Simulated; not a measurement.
# CuCl2: the effect of functional

Crystal: CuCl2.

```
Cu Cl
1.0
    -2.22438    2.22438    6.76719
     2.22438   -2.22438    6.76719
     2.22438    2.22438   -6.76719
Cu Cl
1 2
Cartesian
  0.0000 0.0000 0.0000
  2.2244 0.0000 0.0000
  0.0000 2.2244 0.0000
```

Measurements of this composition are mostly on another form, of space group No. 12.

The cell isn't the ideal one: volume scaled by 0.96.

Alike in all runs:

| Item | Value |
| --- | --- |
| Program | unnamed code |
| Task | single point |
| Potentials or basis | built-in PAW |
| k mesh | 8 × 8 × 8 |
| Occupations | fermi-dirac, width 0.05 eV |
| Spin | no spin polarisation |

```tsv
functional	cutoff	pressure (GPa)
LDA	420 eV (not typed: the program's choice for these potentials)	-1.0
PBEsol	420 eV (not typed: the program's choice for these potentials)	0.0
r2SCAN	500 eV (not typed: the program's choice for these potentials)	?
```

What does the run with functional r2SCAN give?

Pressure 0.8 GPa.

Caveats: an odd number of electrons without spin polarisation forces a metal; a magnetic or distorted state may lie lower; the run has no spin polarisation; the PAW data sets come from PBE, with cores solved anew for the run's functional, which leaves a small shift of forces and pressure.

Runs at the PBE level aren't shown here.

Wall times with 3 atoms in the input: LDA single point, 7.7 s; PBEsol single point, 11 s; r2SCAN single point, 28 s. They ran on one thread of Intel Xeon at 2.3 GHz. Launch command: `dft run input.yaml --threads 1 --pin off --max-ram 3584MiB --backend cpu --events-out ev --progress --plain --runs-dir out`. This isn't a like-for-like benchmark. The hosts were shared with other jobs. The program was a development build.
